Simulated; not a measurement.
# Ba₂CaTeO₆: single run

Run with:

```bash
dft run input.yaml --threads 1 --pin off --max-ram 2560MiB --backend cpu --events-out ev --progress --plain --runs-dir out
```

input.yaml:

```yaml
crystal:
  lattice:
    - [0.0, 4.167784, 4.167784]
    - [4.167784, 0.0, 4.167784]
    - [4.167784, 4.167784, 0.0]
  atoms:
    - { symbol: Ba, position: [0.25, 0.25, 0.25] }
    - { symbol: Ba, position: [0.75, 0.75, 0.75] }
    - { symbol: Ca, position: [0.0, 0.0, 0.0] }
    - { symbol: Te, position: [0.5, 0.5, 0.5] }
    - { symbol: O, position: [0.731, 0.269, 0.269] }
    - { symbol: O, position: [0.269, 0.731, 0.269] }
    - { symbol: O, position: [0.269, 0.731, 0.731] }
    - { symbol: O, position: [0.731, 0.269, 0.731] }
    - { symbol: O, position: [0.269, 0.269, 0.731] }
    - { symbol: O, position: [0.731, 0.731, 0.269] }
  symmetry: { tolerance: 0.0003 }
kpoints:
  mp_grid: { grid: [4, 4, 4], shift: [0, 0, 0] }
magnetization:
  spin_polarized: "yes please"
scf:
  occupations: { method: fermi_dirac }
  max_iter: 75
hamiltonian:
  pseudopotentials: { kind: paw }
  xc: pbe
basis:
  ecutwfc: 420
output:
  forces: true
  stress: true
  eigenvalues: true
```

Origin of the cell: a database entry, scaled a little.

Output:

```
Error: YAML parse error: error: line 21 column 19: invalid boolean (strict mode expects true/false)
  --> <input>:21:19
   |
19 |   mp_grid: { grid: [4, 4, 4], shift: [0, 0, 0] }
20 | magnetization:
21 |   spin_polarized: "yes please"
   |                   ^ invalid boolean (strict mode expects true/false)
22 | scf:
23 |   occupations: { method: fermi_dirac }
   |
```

**Question.** Why did it fail?

**Answer.** It holds a value of the wrong type: `magnetization.spin_polarized` typed as "yes please". The input was rejected before any iteration.

The run behind this (10 atoms in its input) lasted 0.02 s of wall time on one thread (processor not recorded). The program was a development build.
